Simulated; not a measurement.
Structures of Ti3C2: which is lowest?

Plane-wave DFT with scalar-relativistic PAW potentials, cutoff 420 eV, Γ-centred meshes chosen by cell and gap, Gaussian smearing with energies taken to zero width. Every cell was relaxed (cell and atoms) in a run of its own, within the symmetry of its start. Functional: PBE.

Relaxed structures (starts from databases or built by putting these elements on another compound's sites):
A. P-3m1, 5 atoms in the computed cell, a = 3.096 Å, c = 7.308 Å; sites (symmetry × multiplicity) Ti -3m. × 1 + 3m. × 2, C 3m. × 2; start: built
B. P6_3/mmc, 10 atoms in the computed cell, a = 3.072 Å, c = 15.153 Å; sites (symmetry × multiplicity) Ti -3m. × 2 + 3m. × 4, C 3m. × 4; start: database

Task: Rank them by energy. Could pressure change the order?

Result:
```csv
structure,group,E − E(lowest) (meV/atom),V (Å³/atom),gap on mesh (eV)
A,P-3m1,0.0,12.13,0.00
B,P6_3/mmc,36,12.39,0.00
```

A is lowest, 36 meV/atom under B. The lowest is also the densest of these, so pressure wouldn't bring one of the others in at first order. Other structures may lie lower than all of these, and vibrations aren't counted.

Time and hardware: of two timed runs behind this (PBE cell relaxation; inputs of 5 to 10 atoms), the shorter took 41 s of wall time and the longer 64 s, on 1 to 2 threads of Arm Neoverse V1 or Arm Neoverse V2. The hosts were shared with other jobs. The program was a development build.
